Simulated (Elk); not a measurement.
# Si: changing the functional

The structure is cubic, space group Fd-3m (No. 227). The conventional cell has a = 5.444 Å, b = 5.444 Å, c = 5.444 Å, α = 90.00°, β = 90.00°, γ = 90.00°. Si (site symmetry -43m) has 4 Si at 2.36 Å as nearest neighbours.

Kept alike: task band structure; k mesh 8 × 8 × 8; occupations fermi-dirac, width 0.05 eV; no spin polarisation. Program: Elk, all-electron APW+lo. The mesh is that of the run's cell of 2 atoms. No spin-orbit coupling.

```csv
functional,band gap (eV)
LDA,0.487
PBEsol,0.478
TB-mBJ,1.245
```

Gaps are the smaller of the mesh's and the band path's.

What does the functional change here?

The band gap runs from 0.478 (PBEsol) to 1.245 eV (TB-mBJ). Measured: 1.1 eV (arxiv:1111.5263); nearest TB-mBJ, 0.145 eV off. The runs are for a static lattice.

Time and hardware: 3 timed runs behind this (inputs of 2 atoms) needed 6 to 18 s of wall time each, on 4 threads of Arm Neoverse V1. The hosts were shared with other jobs.
